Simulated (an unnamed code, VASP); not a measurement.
# One calculation of HgSe, two programs

```
CELL_PARAMETERS angstrom
0.00000 3.03900 3.03900
3.03900 0.00000 3.03900
3.03900 3.03900 0.00000
ATOMIC_POSITIONS crystal
Hg 0.00000 0.00000 0.00000
Se 0.75000 0.75000 0.75000
```

Alike in both runs: task single point; functional PBE; k mesh 8 × 8 × 8; occupations gaussian, width 0.021 eV; no spin polarisation.

|  | VASP | unnamed code |
| --- | --- | --- |
| version | VASP 6.6.1 | unnamed code |
| potentials or method | VASP PAW PBE potentials, release 64 (Hg, Se) | unnamed-code PAW |
| plane-wave cutoff (eV) | 520 | 420 |
| valence electrons in the cell | 18 | 36 |

|  | VASP | unnamed code | unnamed code less VASP |
| --- | --- | --- | --- |
| gap on the k mesh at the Fermi level (eV) | none | none | - |
| pressure (GPa) | 5.0 | 4.7 | -0.32 |

A gap of «none» marks a metal or a gap that the smearing closes. The two sets of potentials don't hold the same shells in valence.

Spin-orbit coupling is left out, which matters for the levels of Hg.

Run times:

|  | VASP | unnamed code |
| --- | --- | --- |
| wall time | not given | 2.4 s |
| run on | 1 core | 2 threads |
| processor | Intel Xeon 6975P-C (Granite Rapids) | Intel Xeon at 2.5 GHz (Skylake/Cascade Lake) |
| launch command | `mpirun -np 1 vasp_std > vasp.out` | `dft run input.yaml --threads 2 --pin off --max-ram 5632MiB --backend cpu --events-out ev --progress --plain --runs-dir out` |

Each time is that of a single run on a host shared with other jobs, which can slow it. A time includes anything else that the run computed. The unnamed code was a development build. These times show the scale of the cost.
